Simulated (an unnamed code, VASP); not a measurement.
# V: VASP beside the unnamed code

The input INCAR:

```
PREC = Accurate
ENCUT = 520
EDIFF = 1E-6
ISMEAR = 0
SIGMA = 0.1
LREAL = False
LASPH = True
NELM = 80
ALGO = Fast
ISIF = 2
LWAVE = False
LCHARG = False
GGA = PE
NBANDS = 20
```

The input KPOINTS:

```
regular mesh
0
Gamma
  16 16 12
```

POSCAR

```
V
1.0
    1.9464439210      1.9464439210      0.0000000000
   -1.9464439210      1.9464439210      0.0000000000
    0.0000000000      0.0000000000      3.8928878419
V
2
Direct
    0.0000000000      0.0000000000      0.0000000000
    0.5000000000      0.5000000000      0.5000000000
```

Input for the unnamed code:

```yaml
crystal:
  lattice:
    - [1.946443921, 1.946443921, 0.0]
    - [-1.946443921, 1.946443921, 0.0]
    - [0.0, 0.0, 3.8928878419]
  atoms:
    - { symbol: V, position: [0.0, 0.0, 0.0] }
    - { symbol: V, position: [0.5, 0.5, 0.5] }
basis:
  ecutwfc: 420
kpoints:
  mp_grid: { grid: [16, 16, 12] }
hamiltonian:
  xc: pbe
scf:
  occupations: { method: gaussian, width: 0.1 }
output:
  forces: true
  stress: true
  eigenvalues: true
```

Change from the starting cell: equal strain along all axes, cell held, atoms relaxed: +2.0 %.

Alike in both runs: task single point; functional PBE; k mesh 16 × 16 × 12; occupations gaussian, width 0.1 eV; no spin polarisation.

|  | VASP | unnamed code |
| --- | --- | --- |
| version | VASP 6.6.1 | unnamed code |
| potentials or method | VASP PAW PBE potentials, release 64 (V_sv) | scalar-relativistic, plane waves, PAW |
| plane-wave cutoff (eV) | 520 | 420 |
| valence electrons in the cell | 26 | 26 |

```tsv
	VASP	unnamed code	unnamed code less VASP
gap on the k mesh at the Fermi level (eV)	none	none	-
pressure (GPa)	-9.1	-9.3	-0.19
```

A gap of «none» marks a metal or a gap that the smearing closes.

Caveats: the run breaks the cell's symmetry a little (VASP).

Time and hardware:

|  | VASP | unnamed code |
| --- | --- | --- |
| wall time | not given | 12 s |
| run on | 1 core | 1 thread |
| processor | Intel Xeon 6975P-C (Granite Rapids) | not recorded |
| launch command | `mpirun -np 1 vasp_std > vasp.out` | `dft run input.yaml --threads 1 --pin off --max-ram 1331MiB --backend cpu --events-out ev --progress --plain --runs-dir out` |

Each time is that of a single run on a shared host, so it is rough. A run may also have computed things that aren't shown. The unnamed code was a development build.
